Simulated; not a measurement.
# SrTl under pressure

Theory: DFT PBEsol, scalar-relativistic, plane waves, PAW. Settings: 420 eV cutoff, 10×10×10 k-mesh, Gaussian smearing of 0.10 eV, no spin polarisation.

Reference structure (relaxed):

```xyz
2
Lattice="4.0214 0.0000 0.0000 0.0000 4.0214 0.0000 0.0000 0.0000 4.0214" Properties=species:S:1:pos:R:3 pbc="T T T"
Sr    0.0000    0.0000    0.0000
Tl    2.0107    2.0107    2.0107
```

Cell and atoms are relaxed at each pressure within the symmetry of the start, at zero temperature, so transitions that lower the symmetry aren't seen. The k-mesh given is that at zero pressure and may differ at others. a, b and c are the lengths of the cell vectors above.

Spin–orbit coupling is left out, which can shift energies with elements as heavy as these.

```tsv
P (GPa)	V (Å³/atom)	V/V0	a (Å)	b (Å)	c (Å)
-2	35.14	1.081	4.127	4.127	4.127
0	32.52	1.000	4.021	4.021	4.021
2	30.67	0.943	3.944	3.944	3.944
5	28.73	0.883	3.859	3.859	3.859
10	26.43	0.813	3.753	3.753	3.753
20	23.69	0.728	3.618	3.618	3.618
40	20.60	0.634	3.454	3.454	3.454
```

(1) What bulk modulus and pressure derivative fit these points?

Results:

(1) A third-order Birch–Murnaghan fit gives B0 = 30 GPa and B0' = 4.7.

Timing: 7 of the runs behind this (inputs of 2 atoms) took 12 to 21 s of wall time each (median 16 s), on one thread of Arm Neoverse V1. For example: PBEsol cell relaxation, 16 s. The hosts were shared, so the times are rough. The program was a development build.
